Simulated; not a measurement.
**How OsRu stores the work of compression**

These are results of DFT PBEsol, scalar-relativistic, plane waves, PAW, not measurements. (420 eV cutoff, 18×18×10 k-mesh, Gaussian smearing of 0.10 eV, no spin polarisation)

Reference structure (relaxed):

```yaml
crystal:
  lattice:
    - [2.70783, 0.00000, 0.00000]
    - [-1.35391, 2.34505, 0.00000]
    - [0.00000, 0.00000, 4.28593]
  atoms:
    - { symbol: Ru, position: [0.33333, 0.66667, 0.00000] }
    - { symbol: Os, position: [0.66667, 0.33333, 0.50000] }
```

Cell and atoms were relaxed at each target pressure within the start's symmetry (P-6m2), at zero temperature; other phases can be more stable under pressure. H = E + PV with P the target; E is the free energy at the smearing used, whose derivative the pressure is, per atom and counted from zero pressure.

Spin–orbit coupling is left out, which can shift energies with elements as heavy as these.

| P (GPa) | V (Å³/atom) | E − E0 (meV) | H − H0 (meV) |
| --- | --- | --- | --- |
| 0 | 13.608 | 0.0 | 0.0 |
| 1 | 13.576 | 0.1 | 84.8 |
| 4 | 13.473 | 1.7 | 338.0 |
| 12 | 13.222 | 14.1 | 1004.4 |
| 25 | 12.866 | 55.0 | 2062.5 |
| 50 | 12.302 | 185.2 | 4024.3 |
| 90 | 11.609 | 483.8 | 7004.8 |

Task: Thermodynamics gives dH/dP = V along a relaxed path. Integrate V over P by the trapezoid rule and compare with the computed enthalpies.

Result: With 1 eV/Å³ = 160.22 GPa, each step adds the mean volume times ΔP / 160.22:
| P (GPa) | ∫V dP (meV) | H − H0 (meV) | difference (meV) |
| --- | --- | --- | --- |
| 1 | 84.8 | 84.8 | 0.0 |
| 4 | 338.1 | 338.0 | 0.0 |
| 12 | 1004.6 | 1004.4 | 0.1 |
| 25 | 2062.9 | 2062.5 | 0.4 |
| 50 | 4026.5 | 4024.3 | 2.2 |
| 90 | 7011.3 | 7004.8 | 6.4 |

V(P) curves upward, so the trapezoid rule runs high; integrating a smooth curve through the same points puts that excess at about 6.4 meV at 90 GPa, against the 6.4 meV found.

Task: At 90 GPa, how much of the enthalpy change is stored energy and how much is the PV term?

Result: E rises by 484 meV/atom and PV is 90 × 11.609 / 160.22 = 6521 meV/atom, so PV makes 93 % of ΔH. So between rival structures at high pressure a small difference in volume can outweigh the difference in energy: 1 % of this volume is worth 65.2 meV/atom at this pressure.

Task: What bulk modulus do the lowest pressures give?

Result: From the pressures that the runs reached, -0.99 GPa (13.644 Å³) and 0.94 GPa (13.576 Å³), B = −ΔP/Δln V = 1.93 / 0.0050 = 390 GPa, a mean over that range.

Cost: 8 of the runs behind this (inputs of 2 atoms) took 47 to 92 s of wall time each (median 73 s), on one thread (processor not recorded). Among them: PBEsol cell relaxation, 66 s. The program was a development build.
